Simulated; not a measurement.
Bulk crystal (IrO2) after relaxation:

```
Ir O
1.0
     4.47149    0.00000    0.00000
     0.00000    4.47149    0.00000
     0.00000    0.00000    3.15357
Ir O
2 4
Direct
  0.00000 0.00000 0.00000
  0.50000 0.50000 0.50000
  0.30878 0.30878 0.00000
  0.19122 0.80878 0.50000
  0.69122 0.69122 0.00000
  0.80878 0.19122 0.50000
```

Miller indices refer to the conventional cell of P4_2/mnm (No. 136), a = 4.471 Å, b = 4.471 Å, c = 3.154 Å, α = 90.00°, β = 90.00°, γ = 90.00°.

The (110) slab of 12 planes, 11.9 Å thick with 15 Å of vacuum as cut; outer planes O (top) and O (bottom).

Theory: DFT PBEsol, scalar-relativistic, plane waves, PAW. Cutoff 420 eV; k points 11×6×1 on the computed 24-atom cell (Γ-centred); Gaussian smearing, width 0.10 eV; no spin polarisation. The cell repeats along c with a dipole correction in the vacuum.

With the atoms at the bulk's places:

```
Surface energy (mean of both faces) : 1.80 J/m²
Work function                       : 5.92 eV
```

Task: What changes when all atoms relax within this surface cell and its symmetry?

Result: The energy falls by 0.092 J/m² a face, and the largest move is 0.07 Å.

```yaml
Surface_energy_mean_of_both_faces: 1.71 J/m²
Work_function: 6.01 eV
```

```tsv
plane (bottom to top)	atoms	spacing to next, bulk (Å)	relaxed (Å)	change (%)	rumpling (Å)
1	O	1.209	1.181	-2.3	0.000
2	Ir2O2	1.209	1.209	0.0	0.130
3	O	0.743	0.811	+9.0	0.000
4	O	1.209	1.161	-3.9	0.000
5	Ir2O2	1.209	1.261	+4.3	0.064
6	O	0.743	0.670	-9.9	0.000
7	O	1.209	1.261	+4.3	0.000
8	Ir2O2	1.209	1.161	-3.9	0.064
9	O	0.743	0.811	+9.0	0.000
10	O	1.209	1.209	0.0	0.000
11	Ir2O2	1.209	1.181	-2.3	0.130
12	O				0.000
```

Spin-orbit coupling is left out, which matters for the bands of heavy elements.

Wall-clock times, where recorded: PBEsol single point (2 runs, 6 to 24 atoms), 5.2 to 40 s each; PBEsol cell relaxation (6 atoms), 52 s; PBEsol relaxation (24 atoms), 3 min. They ran on 2 threads of various AMD EPYC and Intel Xeon processors. Launch command: `dft run input.yaml --threads 2 --pin off --max-ram 5120MiB --backend cpu --events-out ev --progress --plain --runs-dir out`. This isn't a like-for-like benchmark. The hosts were shared, so the times are rough. The program was a development build.
